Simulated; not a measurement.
A run of the program is set up as follows.

The input input.yaml:

```yaml
crystal:
  lattice:
    - [2.6888421947, 1.5524037649, 4.4940345138]
    - [-2.6888421947, 1.5524037649, 4.4940345138]
    - [0.0, -3.1048075298, 4.4940345138]
  atoms:
    - { symbol: In, position: [0.0, 0.0, 0.0] }
    - { symbol: In, position: [0.5, 0.5, 0.5] }
    - { symbol: Ni, position: [0.0, 0.0, 0.5], spin: 1.0 }
    - { symbol: Ni, position: [0.0, 0.5, 0.0], spin: -0.5 }
    - { symbol: Ni, position: [0.5, 0.0, 0.0], spin: 1.0 }
    - { symbol: S, position: [0.27691919, 0.27691919, 0.27691919] }
    - { symbol: S, position: [0.72308081, 0.72308081, 0.72308081] }
hamiltonian:
  xc: pbe
  pseudopotentials: { kind: paw }
magnetization:
  spin_polarized: true
kpoints:
  mp_grid: { grid: [6, 6, 6] }
scf:
  occupations: { method: fermi_dirac, width: 0.05 }
output:
  forces: true
  stress: true
  eigenvalues: true
```

Potentials or basis: built-in PAW.

The run is started by

```console
$ dft run input.yaml --threads 4 --pin off --max-ram 11264MiB --backend cpu --events-out ev --progress --plain --runs-dir out
```

**Question.** What does it give for the band gap on the k mesh?

**Answer.** None (metal or under the smearing width).

**Question.** Estimate the largest force.

**Answer.** 0.344 eV/Å.

Stress tensor (GPa, compression positive):
```
3.32 0.00 0.00
0.00 3.32 0.00
0.00 0.00 3.67
```

Caveat: the starting moments weren't kept. With open d or f shells a metallic result of PBE can be an artefact of self-interaction; +U or a hybrid may open a gap.

Cost: the PBE single point behind this (7 atoms in its input) took 82 s of wall time on 4 threads of Arm Neoverse V1, with a peak memory of 1.2 GiB. The host was shared, and the program was a development build.
